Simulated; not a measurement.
Density of states of a Al3Ni2 cell (a packing that fell into a crystal (Cm at 0.1 Å)), per eV and atom, broadened by Gaussian smearing of width 0.1 eV and averaged over bins of 0.2 eV, from 8 eV under the Fermi level at most up to where the solved bands end.

These are results of DFT PBE, scalar-relativistic, plane waves, PAW, not measurements.

Plane waves to 420 eV, a k mesh through Γ of 7×7×6 on the computed 10-atom cell and Gaussian smearing (0.10 eV); no spin polarisation.

```
CELL_PARAMETERS angstrom
4.76496 0.47182 -0.42499
0.45713 4.76602 0.43454
-0.37909 0.36732 6.26396
ATOMIC_POSITIONS crystal
Al 0.29374 0.21993 0.65333
Al 0.05933 0.83398 0.42619
Al 0.19544 0.69783 0.89024
Al 0.67344 0.59949 0.65336
Al 0.10355 0.19695 0.06309
Al 0.69631 0.78981 0.06310
Ni 0.87836 0.38354 0.36173
Ni 0.82707 0.06618 0.71791
Ni 0.57445 0.31890 0.99518
Ni 0.50981 0.01488 0.36176
```

| E − E_F (eV) | total | Ni 3d | Al 3p | Al 3s | Ni 4s |
| --- | --- | --- | --- | --- | --- |
| -7.95 | 0.161 | 0.003 | 0.080 | 0.056 | 0.019 |
| -7.75 | 0.171 | 0.004 | 0.084 | 0.059 | 0.021 |
| -7.55 | 0.157 | 0.004 | 0.078 | 0.054 | 0.019 |
| -7.35 | 0.155 | 0.005 | 0.078 | 0.053 | 0.017 |
| -7.15 | 0.239 | 0.009 | 0.122 | 0.081 | 0.025 |
| -6.95 | 0.204 | 0.009 | 0.103 | 0.069 | 0.020 |
| -6.75 | 0.171 | 0.009 | 0.088 | 0.054 | 0.018 |
| -6.55 | 0.244 | 0.015 | 0.123 | 0.076 | 0.028 |
| -6.35 | 0.214 | 0.015 | 0.106 | 0.070 | 0.022 |
| -6.15 | 0.193 | 0.015 | 0.096 | 0.061 | 0.018 |
| -5.95 | 0.263 | 0.026 | 0.131 | 0.081 | 0.023 |
| -5.75 | 0.262 | 0.029 | 0.126 | 0.083 | 0.020 |
| -5.55 | 0.282 | 0.035 | 0.134 | 0.085 | 0.024 |
| -5.35 | 0.259 | 0.037 | 0.127 | 0.070 | 0.022 |
| -5.15 | 0.303 | 0.048 | 0.145 | 0.080 | 0.025 |
| -4.95 | 0.271 | 0.054 | 0.126 | 0.067 | 0.021 |
| -4.75 | 0.296 | 0.067 | 0.136 | 0.067 | 0.023 |
| -4.55 | 0.363 | 0.098 | 0.160 | 0.076 | 0.025 |
| -4.35 | 0.413 | 0.119 | 0.180 | 0.074 | 0.035 |
| -4.15 | 0.358 | 0.112 | 0.149 | 0.063 | 0.030 |
| -3.95 | 0.418 | 0.156 | 0.150 | 0.073 | 0.033 |
| -3.75 | 0.480 | 0.211 | 0.150 | 0.080 | 0.033 |
| -3.55 | 0.600 | 0.303 | 0.167 | 0.084 | 0.037 |
| -3.35 | 0.732 | 0.424 | 0.182 | 0.076 | 0.041 |
| -3.15 | 0.771 | 0.498 | 0.167 | 0.059 | 0.038 |
| -2.95 | 1.025 | 0.731 | 0.197 | 0.050 | 0.034 |
| -2.75 | 1.651 | 1.274 | 0.277 | 0.052 | 0.026 |
| -2.55 | 2.256 | 1.838 | 0.312 | 0.051 | 0.022 |
| -2.35 | 1.970 | 1.615 | 0.267 | 0.037 | 0.019 |
| -2.15 | 1.189 | 0.965 | 0.173 | 0.023 | 0.010 |
| -1.95 | 1.319 | 1.087 | 0.171 | 0.028 | 0.011 |
| -1.75 | 1.334 | 1.113 | 0.157 | 0.029 | 0.013 |
| -1.55 | 1.797 | 1.567 | 0.158 | 0.030 | 0.014 |
| -1.35 | 1.571 | 1.364 | 0.142 | 0.029 | 0.012 |
| -1.15 | 1.692 | 1.466 | 0.152 | 0.033 | 0.017 |
| -0.95 | 1.326 | 1.059 | 0.182 | 0.037 | 0.024 |
| -0.75 | 0.729 | 0.497 | 0.163 | 0.035 | 0.018 |
| -0.55 | 0.619 | 0.379 | 0.176 | 0.032 | 0.014 |
| -0.35 | 0.573 | 0.341 | 0.178 | 0.030 | 0.011 |
| -0.15 | 0.535 | 0.281 | 0.189 | 0.035 | 0.014 |
| 0.05 | 0.426 | 0.198 | 0.165 | 0.036 | 0.012 |
| 0.25 | 0.350 | 0.145 | 0.144 | 0.034 | 0.012 |
| 0.45 | 0.231 | 0.083 | 0.103 | 0.027 | 0.008 |
| 0.65 | 0.184 | 0.058 | 0.083 | 0.023 | 0.010 |
| 0.85 | 0.289 | 0.086 | 0.129 | 0.040 | 0.016 |
| 1.05 | 0.334 | 0.094 | 0.148 | 0.052 | 0.019 |
| 1.25 | 0.316 | 0.078 | 0.147 | 0.048 | 0.022 |
| 1.45 | 0.332 | 0.078 | 0.151 | 0.057 | 0.024 |
| 1.65 | 0.266 | 0.055 | 0.120 | 0.051 | 0.020 |
| 1.85 | 0.358 | 0.073 | 0.154 | 0.073 | 0.032 |
| 2.05 | 0.315 | 0.065 | 0.127 | 0.073 | 0.027 |
| 2.25 | 0.360 | 0.065 | 0.141 | 0.085 | 0.038 |
| 2.45 | 0.389 | 0.064 | 0.160 | 0.087 | 0.044 |
| 2.65 | 0.427 | 0.065 | 0.180 | 0.095 | 0.046 |
| 2.85 | 0.320 | 0.046 | 0.136 | 0.068 | 0.039 |

The columns after the total are the largest Löwdin projections on the valence shells of the potentials, so they needn't add up, and the weight of a shell that a potential lacks goes to other orbitals. The cell has no gap on the mesh.

This form isn't the usual stable structure of the compound.

Cost: 2 runs of about 23 core-minutes in all (earlier runs that led there not counted), on Intel Xeon Processor @ 2.50GHz (Skylake/Cascade Lake) (shared hosts).